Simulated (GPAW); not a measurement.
## GeI2 in GPAW: convergence with smearing width (eV)

Input of the first run (smearing width (eV) 0.5); the others differ in this setting and in those tied to it:

run.py

```python
from ase.dft.bandgap import bandgap
from ase.io import read, write
from ase.units import GPa
from gpaw import GPAW, PW

atoms = read('GeI2.xyz')

calc = GPAW(mode=PW(600),
            xc='PBE',
            kpts={'size': (6, 6, 3), 'gamma': True},
            occupations={'name': 'methfessel-paxton', 'order': 0, 'width': 0.5},
            nbands=19,
            convergence={'density': 1e-05, 'energy': 1e-05},
            maxiter=100,
            txt='gpaw.txt')
atoms.calc = calc
energy = atoms.get_potential_energy()
forces = atoms.get_forces()
stress = atoms.get_stress()
calc.write('gs.gpw')
write('result.traj', atoms)
print(f'Energy: {energy:.6f} eV')
print('Forces (eV/A):')
print(forces.round(4))
print('Stress (GPa):', (stress / GPa).round(3))
print('Fermi level:', round(calc.get_fermi_level(), 4), 'eV')
print(f'Gap: {bandgap(calc)[0]:.4f} eV, direct: {bandgap(calc, direct=True)[0]:.4f} eV')
```

File GeI2.xyz:

```xyz
3
Lattice="4.1300000000 0.0000000000 0.0000000000 -2.0650000000 3.5766849176 0.0000000000 0.0000000000 0.0000000000 6.7900000000" Properties=species:S:1:pos:R:3 pbc="T T T"
I      2.0650000002      1.1922283057      5.0925000000
I     -0.0000000002      2.3844566119      1.6975000000
Ge     0.0000000000      0.0000000000      0.0000000000
```

Potentials or basis: GPAW PAW data sets (gpaw-data 1.2.1), pw.

Command:

```sh
$ OMP_NUM_THREADS=1 python run.py
```

Hardware: 1 thread of Intel(R) Xeon(R) Platinum 8488C (Sapphire Rapids), on a shared host.

```
smearing width (eV)  energy less the tightest run, at zero smearing (meV/atom)  SCF cycles  CPU time (s)  peak memory (GiB)
                0.5                                                       0.09          10            13               0.18
                0.3                                                       0.00          10            13               0.18
                0.2                                                       0.00          10            13               0.18
               0.15                                                       0.00          10            13               0.18
                0.1                                                       0.00          10            14               0.18
               0.05                                                       0.00          10            13               0.18
              0.025                                                       0.00          10            13               0.18
               0.01                                                       0.00          10            13               0.18
```

Against the tightest run, the energy stays within 1 meV/atom from 0.5 on. The tightest run that finished is the yardstick and may itself not be fully converged.

Caveat, for the tightest run too: spin-orbit coupling is left out, which moves the levels of the heavy elements; an odd mesh through Γ misses points on the zone boundary, where band edges often lie; the cell's inner coordinates are idealised or old, which leaves forces on the atoms; this functional lacks dispersion, which binds the layers, so the pressure and a relaxed spacing across them are unreliable.
